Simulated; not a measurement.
**TiO2: experiment and calculation**

**The experiment to reproduce.**

A printed reference work, textbook reports, for a bulk crystal of TiO2: lattice constant a 3.7842 Å; lattice constant c 9.5146 Å.

The results are compared with them further down.

The calculation used DFT r2SCAN, scalar-relativistic, plane waves, PAW.

Settings: cutoff 500 eV, Γ-centred mesh 8×8×8 on the computed 6-atom cell, Gaussian smearing of 0.02 eV; no spin polarisation.

Relaxed structure, symmetry kept:

```cif
data_structure
_symmetry_space_group_name_H-M 'P 1'
_symmetry_Int_Tables_number 1
_cell_length_a 5.4861
_cell_length_b 5.4861
_cell_length_c 5.4861
_cell_angle_alpha 139.720
_cell_angle_beta 139.720
_cell_angle_gamma 58.279
_cell_volume 68.39
loop_
_atom_site_label
_atom_site_type_symbol
_atom_site_fract_x
_atom_site_fract_y
_atom_site_fract_z
_atom_site_occupancy
Ti1 Ti 0.00000 0.00000 0.00000 1
Ti2 Ti 0.75000 0.25000 0.50000 1
O1 O 0.20728 0.20728 0.00000 1
O2 O 0.95728 0.45728 0.50000 1
O3 O 0.54272 0.04272 0.50000 1
O4 O 0.79272 0.79272 0.00000 1
```

| Item | Value |
| --- | --- |
| Space group | I4_1/amd (No. 141) |
| Volume per atom | 11.40 Å³ |
| Formation energy from the elements' standard states (uncorrected) | -3.332 eV/atom |
| Generalised Kohn–Sham band gap | 2.53 eV, indirect from (0.000, 0.000, 0.438) to Γ |
| Löwdin character of the top 1 eV of the valence band | O 2p 93 % |
| Löwdin character of the lowest 1 eV of the conduction band | Ti 3d 92 % |
| Electron masses at the edge by Cartesian direction of the standard setting (m_e; degenerate bands sorted by energy; no spin-orbit coupling) | x: 0.44; y: 0.44; z: 4.0 |
| Hole masses at the edge by Cartesian direction of the standard setting (m_e; degenerate bands sorted by energy; no spin-orbit coupling) | x: 1.9; y: 1.9; z: 0.97 |
| Bulk modulus | 188 GPa |
| Its pressure derivative | 2.4 |
| Electronic dielectric constant xx, yy, zz of the standard setting (independent particles) | 6.1, 6.1, 5.9 |
| Bader charges (e) | Ti (2 in the cell) 2.37, O (4 in the cell) -1.19 |

A ferromagnetic start lost its moments in a first run, so spin was left out; other magnetic orders weren't tried.

A measured lattice constant a of TiO2 is 3.7842 Å (a printed reference work, textbook); the calculated 3.778 Å misses it by -0.2 %. Measured lattice constant c of TiO2: 9.5146 Å (a printed reference work, textbook). This calculation gives 9.583 Å (+0.7 %). The calculation is for 0 K without zero-point motion.

Time and hardware: 13 of the runs behind this (inputs of 2 to 6 atoms) needed 3.9 s to 7.2 min of wall time each (median 16 s), on 2 to 4 threads of AMD EPYC 9R45 (Zen 5) or Intel Xeon at 2.5 GHz (Skylake/Cascade Lake), where recorded. For example: r2SCAN cell relaxation, 15 s on 2 threads; r2SCAN fixed-volume relaxation (7 runs), 16 s to 1.9 min each on 2 threads; r2SCAN single point, 35 s on 2 threads. Launch command of the longest: `dft run input.yaml --threads 2 --pin off --max-ram 5120MiB --backend cpu --events-out ev --progress --plain --runs-dir out`. Each time covers all that its run computed. Some hosts were shared with other jobs. The program was a development build.
